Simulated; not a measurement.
KCrSe2: pressure against volume

KCrSe2, R-3m, a = 3.859 Å, c = 22.209 Å. The structure is a COD entry; whether it is the stable form wasn't checked. The program: PBE, PAW, 420 eV, Γ-centred 9×9×9 mesh on 4 atoms, Gaussian smearing 0.02 eV; collinear spin, largest moment 2.9 μB. Shape and atoms are relaxed at each volume; pressure is positive in compression.

```tsv
V (Å³/atom)	P (GPa)
21.723	?
22.439	3.19
23.155	1.46
23.871	-0.01
24.587	-1.24
25.303	-2.28
```

**Question.** Take V0 = 23.871 Å³/atom, count pressures from its P0 = -0.01 GPa, fit the third-order Birch–Murnaghan form to the other rows, and predict the missing pressure.

**Answer.** With the Eulerian strain f = ½[(V0/V)^(2/3) − 1] and y = (P − P0)/[3f(1 + 2f)^(5/2)], the form is the line y = B0 + 1.5 B0 (B0′ − 4) f. Rows (f, y): 0.02105, 45.7; 0.01025, 45.4; -0.00975, 44.2; -0.01905, 43.8. Means f = 0.0006250, y = 44.775; Σ(Δf)² = 0.001005, ΣΔfΔy = 0.05006; the slope is their ratio. y = 44.74 + 49.83 f GPa, so B0 = 44.7 GPa and B0′ = 4 + 2 × (49.83)/(3 × 44.74) = 4.74. At V = 21.723, f = 0.03244, y = 46.36 and P = 5.27 GPa. The run gave 5.24 GPa, so the fit is 0.03 GPa too high, a small miss on the scale of the series. The form still works here, 25 % of the fitted range beyond its end.

The cell holds one magnetic atom, so it can only be ferromagnetic; an antiferromagnetic order may lie lower.

Time and hardware: 5 of the runs behind this (PBE fixed-volume relaxation; inputs of 4 atoms) took 92 s to 2.2 min of wall time each (median 1.8 min), on one thread (processor not recorded). Launch command: `dft run input.yaml --threads 1 --pin off --max-ram 2560MiB --backend cpu --events-out ev --progress --plain --runs-dir out`. The program was a development build.
